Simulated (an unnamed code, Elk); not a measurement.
# Ta: Kohn–Sham core eigenvalues

```yaml
crystal:
  lattice:
    - [-1.65128, 1.65128, 1.65128]
    - [1.65128, -1.65128, 1.65128]
    - [1.65128, 1.65128, -1.65128]
  atoms:
    - { symbol: Ta, position: [0.00000, 0.00000, 0.00000] }
```

The cell is COD entry 1541266, as deposited and not checked against the literature; nothing was relaxed.

Method: Elk 11.2.3 with local patches, DFT, PBE, all-electron APW+lo, Dirac cores, scalar-relativistic bands.

The runs use a Γ-centred 12×12×12 k mesh, Fermi–Dirac smearing of 0.0544 eV, R·Kmax = 8 on the mean sphere radius, lmax = 10, no spin polarisation; the unnamed code's LAPW agrees with Elk's plain run of this crystal in finding no gap (where the two part, Elk's levels and gaps are left out).

Levels are Kohn–Sham eigenvalues in eV below the Fermi level. Cores are solved by the Dirac equation on point nuclei, without Breit or QED terms; the bands are scalar-relativistic. These are initial-state values: measured binding energies are usually larger (except deep s levels of the heaviest atoms), while splittings and shifts carry over better.

**Question.** List the core levels of Ta.

**Answer.** 1s 67274.7, 2s 11546.2, 2p1/2 11033.2, 2p3/2 9762.8, 3s 2640.6, 3p1/2 2412.8, 3p3/2 2139.3, 3d3/2 1755.44, 3d5/2 1695.87, 4s 533.77, 4p1/2 439.93, 4p3/2 376.96, 4d3/2 222.92, 4d5/2 211.35.

**Question.** What are the spin–orbit splittings of the core shells of Ta?

**Answer.** 2p 1270.4 eV, 3p 273.5 eV, 3d 59.6 eV, 4p 63.0 eV, 4d 11.6 eV.

Shifts from these values (positive: deeper below the Fermi level) under changes of the run:

| change | Ta 1s (eV) | Ta 4d5/2 (eV) |
| --- | --- | --- |
| functional LDA | -57.40 | -0.39 |
| volume scaled by 1.05 | +0.15 | +0.15 |
| volume scaled by 0.95 | -0.14 | -0.13 |
| functional AM05 | -53.62 | -0.29 |
| volume scaled by 0.94 | -0.17 | -0.16 |
| volume scaled by 0.98 | -0.06 | -0.06 |
| volume scaled by 1.01 | +0.03 | +0.03 |
| volume scaled by 1.04 | +0.12 | +0.12 |
| volume scaled by 0.96 | -0.12 | -0.11 |
| volume scaled by 0.99 | -0.03 | -0.03 |
| volume scaled by 1.02 | +0.06 | +0.06 |
| volume scaled by 1.06 | +0.19 | +0.18 |

Wall times: unnamed code, 27 s, on one thread of Arm Neoverse N1 (where recorded). Some hosts were shared with other jobs. The unnamed code was a development build.
